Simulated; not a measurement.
HfRh3, DFT, PBEsol, all-electron LAPW, scalar-relativistic, run on 1 thread of Intel(R) Xeon(R) 6975P-C (Granite Rapids) on a shared host.

The geometry is COD entry 1537856, unchecked; take it as a test cell. The listed cell was then made from it by scaling, straining or moving an atom.

Command: `dft run input.yaml --threads 1 --pin off --max-ram 4096MiB --backend cpu --events-out ev --progress --plain --runs-dir out`

```yaml
crystal:
  lattice:
    - [3.87189, 0.0, 0.0]
    - [0.0, 3.87189, 0.0]
    - [0.0, 0.0, 3.911]
  atoms:
    - { symbol: Hf, position: [0.0, 0.0, 0.0] }
    - { symbol: Rh, position: [0.0, 0.5, 0.5] }
    - { symbol: Rh, position: [0.5, 0.0, 0.5] }
    - { symbol: Rh, position: [0.5, 0.5, 0.0] }
kpoints:
  mp_grid: { grid: [9, 9, 9] }
  band_path:
    path:
      - [0.0, 0.0, 0.0]
      - [0.0, 0.5, 0.0]
      - [0.5, 0.5, 0.0]
      - [0.0, 0.0, 0.0]
      - [0.0, 0.0, 0.5]
      - [0.0, 0.5, 0.5]
      - [0.5, 0.5, 0.5]
      - [0.0, 0.0, 0.5]
      - [0.0, 0.5, 0.0]
    npoints: 5
scf:
  occupations: { method: fermi_dirac, width: 0.05 }
hamiltonian:
  xc: pbesol
  pseudopotentials: { kind: all_electron, lapw: { basis_error: 0.0005 } }
output:
  forces: true
  stress: true
  eigenvalues: true
```

(1) How large is the problem that the program sets up?

(2) About how long does it take, and how much memory does it use?

Answers

(1) 75 irreducible k-points, 739 plane waves at Γ, 74 bands.

(2) 90 s of wall time for 13 SCF iterations, with a peak of 1.1 GiB. Times on shared machines scatter by tens of per cent.
